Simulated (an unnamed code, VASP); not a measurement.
## LiTaO3: VASP beside the unnamed code

Contents of INCAR:

```
PREC = Accurate
ENCUT = 600
EDIFF = 1E-6
ISMEAR = -1
SIGMA = 0.05
LREAL = False
LASPH = True
NELM = 100
ALGO = Fast
ISIF = 3
LWAVE = False
LCHARG = False
GGA = RP
IBRION = 2
NSW = 60
EDIFFG = -0.005
```

Contents of KPOINTS:

```
Automatic mesh
0
Gamma
  5 5 5
```

Contents of POSCAR:

```
LiTaO3
1.0
    2.5770000000      1.4878316437      4.5943333333
   -2.5770000000      1.4878316437      4.5943333333
    0.0000000000     -2.9756632874      4.5943333333
Ta O Li
2 6 2
Direct
    0.4991000000      0.4991000000      0.4991000000
    0.9991000000      0.9991000000      0.9991000000
    0.1363000000      0.7735700000      0.3807300000
    0.7735700000      0.3807300000      0.1363000000
    0.3807300000      0.1363000000      0.7735700000
    0.8807300000      0.2735700000      0.6363000000
    0.6363000000      0.8807300000      0.2735700000
    0.2735700000      0.6363000000      0.8807300000
    0.2192000000      0.2192000000      0.2192000000
    0.7192000000      0.7192000000      0.7192000000
```

The input input.yaml:

```yaml
crystal:
  lattice:
    - [2.577, 1.4878316437, 4.5943333333]
    - [-2.577, 1.4878316437, 4.5943333333]
    - [0.0, -2.9756632874, 4.5943333333]
  atoms:
    - { symbol: Ta, position: [0.4991, 0.4991, 0.4991] }
    - { symbol: Ta, position: [0.9991, 0.9991, 0.9991] }
    - { symbol: O, position: [0.1363, 0.77357, 0.38073] }
    - { symbol: O, position: [0.77357, 0.38073, 0.1363] }
    - { symbol: O, position: [0.38073, 0.1363, 0.77357] }
    - { symbol: O, position: [0.88073, 0.27357, 0.6363] }
    - { symbol: O, position: [0.6363, 0.88073, 0.27357] }
    - { symbol: O, position: [0.27357, 0.6363, 0.88073] }
    - { symbol: Li, position: [0.2192, 0.2192, 0.2192] }
    - { symbol: Li, position: [0.7192, 0.7192, 0.7192] }
hamiltonian:
  xc: rpbe
  pseudopotentials: { kind: paw }
kpoints:
  mp_grid: { grid: [5, 5, 5] }
scf:
  occupations: { method: fermi_dirac, width: 0.05 }
output:
  forces: true
  stress: true
  eigenvalues: true
relax:
  f_tol: 0.01
  max_steps: 40
  cell: { stress_tol: 0.05 }
```

Alike in both runs: task relaxation of cell and atoms; functional RPBE; k mesh 5 × 5 × 5; occupations fermi-dirac, width 0.05 eV; no spin polarisation.

```csv
,VASP,unnamed code
version,VASP 6.6.1,unnamed code
potentials or method,"VASP PAW PBE potentials, release 64 (Ta_pv, O, Li_sv)",unnamed-code PAW
plane-wave cutoff (eV),600,420
valence electrons in the cell,64,68
```

The unnamed code gave:

- gap on the k mesh at the Fermi level, each at its own relaxed structure (eV): 3.83
- relaxed volume (Å³/atom): 11.16
- relaxed cell length with the largest relative difference (Å): 5.576
- energy change over the relaxation (meV/atom): -15

Q: Estimate VASP's values.

A: gap on the k mesh at the Fermi level, each at its own relaxed structure (eV): 3.75; relaxed volume (Å³/atom): 11.13; relaxed cell length with the largest relative difference (Å): 5.573; energy change over the relaxation (meV/atom): -15.

The two sets of potentials don't hold the same shells in valence.

Caveats: spin-orbit coupling is left out, which moves the levels of the heavy elements; the cutoff is under 1.25 times the usual one of these potentials, so pressure, stress and relaxed cells hold a basis-set (Pulay) error (VASP); the PAW data sets were made with another functional, which shifts forces and pressure a little (VASP); an odd mesh through Γ misses points on the zone boundary, where band edges often lie (VASP); odd divisions of the mesh miss points on the zone boundary, where band edges often lie, so the gap on the mesh can be too wide (unnamed code); the plane-wave basis is chosen anew once the cell has moved, so the energies of steps on either side of that aren't comparable (unnamed code); the pressure holds a Pulay correction of +0.5 GPa for the finite cutoff (unnamed code). RPBE gaps usually lie below the measured ones, often by a third to a half. RPBE and its kin give volumes clearly too large for solids.

Time and hardware:

|  | VASP | unnamed code |
| --- | --- | --- |
| wall time | not given | 31 s |
| run on | 1 core | 4 threads |
| processor | Intel Xeon 6975P-C (Granite Rapids) | Arm Neoverse V2 |
| launch command | `mpirun -np 1 vasp_std > vasp.out` | `dft run input.yaml --threads 4 --pin off --max-ram 11264MiB --backend cpu --events-out ev --progress --plain --runs-dir out` |

Each time is that of a single run on a shared host, so it is rough. The unnamed code's time covers its whole relaxation, of 14 steps. The unnamed code was a development build.
